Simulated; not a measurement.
NaCuO$_{2}$: reading a single point

```
CELL_PARAMETERS angstrom
6.21312 1.35531 -5.17357
3.13309 -1.35531 0.00000
0.05306 1.35531 5.17357
ATOMIC_POSITIONS crystal
Na 0.00000 0.50000 0.50000
Na 0.50000 0.50000 0.00000
O 0.27805 0.33340 0.05535
O 0.77805 0.33340 0.55535
O 0.22195 0.66660 0.44465
O 0.72195 0.66660 0.94465
Cu 0.00000 0.00000 0.00000
Cu 0.50000 0.00000 0.50000
```

Single point with r2SCAN, no spin polarisation. Cutoff 500 eV, PAW datasets, 4×7×5 Γ-centred k mesh, cold filling (width 0.0181 eV).

**Question.** Is it stable against the elements?

**Answer.** -1.15 eV an atom against the elements' usual phases (free molecules for gases, crystals otherwise, with no correction for O₂ or N₂), so it is bound against them; other compounds may still compete. Relaxing would lower it.

**Question.** Which orbitals make up the band edges?

**Answer.** Within 0.7 eV of the edges, the states project mainly on O p (64 %) and Cu d (33 %) below the gap and on O p (55 %) and Cu d (39 %) above it.

**Question.** What does the stress say?

**Answer.** The pressure is 3.3 GPa (compression positive), so with the atoms held at these fractions the cell would first expand. The principal stresses 1.4, 3.8, 4.8 GPa differ, so its shape would change too.

**Question.** Describe some of the short contacts.

**Answer.** O–Cu at 1.81 Å: least valence density 0.93 e/Å³ and ELF 0.31 there. Na–O at 2.33 Å: least valence density 0.14 e/Å³ and ELF 0.02 there, a closed-shell (ionic or weak) contact. Na–Na at 2.71 Å: least valence density 0.03 e/Å³ and ELF 0.01 there, so no covalent bond. Both are smooth PAW fields, read partly inside the augmentation spheres.

**Question.** Which atom feels the largest force, and which way?

**Answer.** The largest is on O3 (and as large on other atoms): 0.31 eV/Å, components (-0.04, 0.00, -0.30). It makes 131° with the line to a nearest neighbour, Cu7 at 1.81 Å.

**Question.** Metal or insulator? Give the gap.

**Answer.** The gap is 0.89 eV, indirect (the least direct gap found is 1.37 eV).

**Question.** Which element gives electrons and which takes them?

**Answer.** Bader charges in e: Na +0.87, Cu +1.28, O -1.07. In the mean Cu gives up most and O takes most.

Origin: a database entry at a rescaled volume.

The run behind this (8 atoms in its input) took 80 s (wall time) on one thread (processor not recorded). The program was a development build.
